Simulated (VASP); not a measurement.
Here is a VASP 6.6.1 calculation.

POSCAR

```
TePb
1.0
    0.0000000000      3.2678555508      3.2678555508
    3.2678555508      0.0000000000      3.2678555508
    3.2678555508      3.2678555508      0.0000000000
Te Pb
1 1
Direct
    0.5000000000      0.5000000000      0.5000000000
    0.0000000000      0.0000000000      0.0000000000
```

INCAR.step1

```
SYSTEM = TePb
  PREC = Accurate
  ENCUT = 550
  ISMEAR = 0
  SIGMA = 0.01
  LREAL = .FALSE.
  LASPH = .TRUE.
  NELM = 120
  NBANDS = 17
  GGA = PE
  ALGO = Normal
  EDIFF = 1E-5
  LWAVE = .TRUE.
  LCHARG = .FALSE.
  GGA_COMPAT = .FALSE.
```

The input INCAR.step2:

```
SYSTEM = TePb
  PREC = Accurate
  ENCUT = 550
  EDIFF = 1E-6
  ISMEAR = 0
  SIGMA = 0.01
  LREAL = .FALSE.
  LASPH = .TRUE.
  NELM = 120
  ALGO = Normal
  ISIF = 2
  LWAVE = .FALSE.
  LCHARG = .TRUE.
  METAGGA = R2SCAN
  LMIXTAU = .TRUE.
  LELF = .TRUE.
  LVHAR = .TRUE.
  NBANDS = 17
  ISTART = 1
  GGA_COMPAT = .FALSE.
```

File KPOINTS:

```
regular mesh
0
G
  4 4 4
  0 0 0
```

Potentials or basis: VASP PAW PBE potentials, release 64 (Te, Pb_d).

Command:

```console
$ cat potpaw_PBE.64/Te/POTCAR potpaw_PBE.64/Pb_d/POTCAR > POTCAR
$ cp INCAR.step1 INCAR
$ mpirun -np 1 vasp_std > vasp.out
$ cp INCAR.step2 INCAR
$ mpirun -np 1 vasp_std > vasp.out
```

(1) What does it give for the pressure?

(2) Predict the band gap on the k mesh.

Answers

(1) 0.0 GPa.

(2) 1.09 eV.

Caveat: the PAW data sets were made with another functional, which shifts forces and pressure a little; spin-orbit coupling is left out, which moves the levels of the heavy elements.

**Measured values to compare with.**

From a printed reference work, monograph, for a bulk crystal of TePb at 4.2 K: band gap 0.19 eV (direct).

Measured gap of TePb: 0.19 eV (direct; 4.2 K; a printed reference work, monograph). This calculation gives 1.09 eV (+0.90 eV). Spin-orbit coupling on Pb, Te is left out. The value is that of r2SCAN on a finite k mesh, which can miss the band edges, without temperature or zero-point motion.

The r2SCAN single point behind this (2 atoms in its input) took 47 s on one MPI rank of AMD EPYC 7R13 (Zen 3). The host was shared, so the time is rough.
